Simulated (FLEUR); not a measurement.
TlBr under changes of volume

One of the cells (31.522 Å³/atom); the others are scaled copies at fixed shape and fractional positions:

```xyz
2
Lattice="3.9800 0.0000 0.0000 0.0000 3.9800 0.0000 0.0000 0.0000 3.9800" Properties=species:S:1:pos:R:3 pbc="T T T"
Tl    0.0000    0.0000    0.0000
Br    1.9900    1.9900    1.9900
```

```yaml
Program: FLEUR MaX-R8.1 (later development tree)
Functional: PBEsol
Potentials_or_basis: all-electron
Basis: FLAPW
Kmax: 4.1 1/bohr
k_mesh: 7 × 7 × 7
Occupations: fermi-dirac, width 0.05 eV
Spin: no spin polarisation
```

| volume (Å³/atom) | energy over the lowest point (meV/atom) | gap on the mesh (eV) |
| --- | --- | --- |
| 29.631 | ? | ? |
| 30.262 | 0.00 | 2.14 |
| 31.522 | 5.69 | 2.19 |
| 32.783 | 17.88 | 2.25 |
| 33.414 | 25.96 | 2.27 |

Problem. What does the run at 29.631 Å³/atom give?

Solution. Energy over the lowest point 0.18 meV/atom; gap on the mesh 2.11 eV.

Worked out: A Birch-Murnaghan fit of order 2 (a polynomial in V^(-2/3)) to the other rows has its minimum at 29.95 Å³/atom, just outside them, with B0 = V·E''(V) = 25 GPa. It gives 0.01 meV/atom at 29.631 Å³/atom, against the run's 0.18. A straight line through the other rows of the gap, of slope 1.34 eV per unit of ln V (its deformation potential), extrapolates to 2.11 eV, against the run's 2.11.

Energies are extrapolated to zero smearing.

Caveats: spin-orbit coupling is left out, which as a rule narrows the gap of such compounds by several tenths of an eV; an odd mesh through Γ misses points on the zone boundary, where band edges often lie.

Time and hardware: 5 timed runs behind this (PBEsol equation of state; inputs of 2 atoms) took 70 to 91 s of wall time each (median 84 s), on one thread of Intel Xeon Platinum 8259CL (Skylake/Cascade Lake). Launch command: `inpgen -f crystal.txt -profile fastHighL; fleur_MPI`. The hosts were shared, so the times are rough.
